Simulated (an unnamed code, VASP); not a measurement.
# Pb: VASP beside the unnamed code

```xyz
3
Lattice="4.2398 0.0000 0.0000 -2.1199 3.6718 0.0000 0.0000 0.0000 2.6280" Properties=species:S:1:pos:R:3 pbc="T T T"
Pb    0.0000    0.0000    0.0000
Pb    0.0000    2.4478    1.3140
Pb    2.1199    1.2239    1.3140
```

Alike in both runs: task relaxation of cell and atoms; functional PBEsol; k mesh 6 × 6 × 8; occupations gaussian, width 0.1 eV; no spin polarisation.

|  | VASP | unnamed code |
| --- | --- | --- |
| version | VASP 6.6.1 | unnamed code |
| potentials or method | VASP PAW PBE potentials, release 64 (Pb_d) | scalar-relativistic, plane waves, PAW |
| plane-wave cutoff (eV) | 600 | 420 |
| valence electrons in the cell | 42 | 42 |

The unnamed code gave:

* gap on the k mesh at the Fermi level, each at its own relaxed structure (eV): none
* relaxed volume (Å³/atom): 30.13
* relaxed cell length with the largest relative difference (Å): 5.605
* energy change over the relaxation (meV/atom): -6241

Estimate VASP's values.

gap on the k mesh at the Fermi level, each at its own relaxed structure (eV): none; relaxed volume (Å³/atom): 29.65; relaxed cell length with the largest relative difference (Å): 5.568; energy change over the relaxation (meV/atom): -6231.

A gap of «none» marks a metal or a gap that the smearing closes.

Caveats: the volume moved by over 15 % (VASP); the PAW data sets were made with another functional, which shifts forces and pressure a little (VASP). Spin-orbit coupling is left out, which matters for the levels of Pb.

How long it took:

|  | VASP | unnamed code |
| --- | --- | --- |
| wall time | not given | 60 s |
| run on | 1 core | 1 thread |
| processor | Intel Xeon Platinum 8259CL (Skylake/Cascade Lake) | Intel Xeon Platinum 8259CL (Skylake/Cascade Lake) |
| launch command | `mpirun -np 1 vasp_std > vasp.out` | `dft run input.yaml --threads 1 --pin off --max-ram 2560MiB --backend cpu --events-out ev --progress --plain --runs-dir out` |

Each time is that of a single run on a shared host, so it is rough. The unnamed code's time covers its whole relaxation, of 13 steps. The unnamed code was a development build.
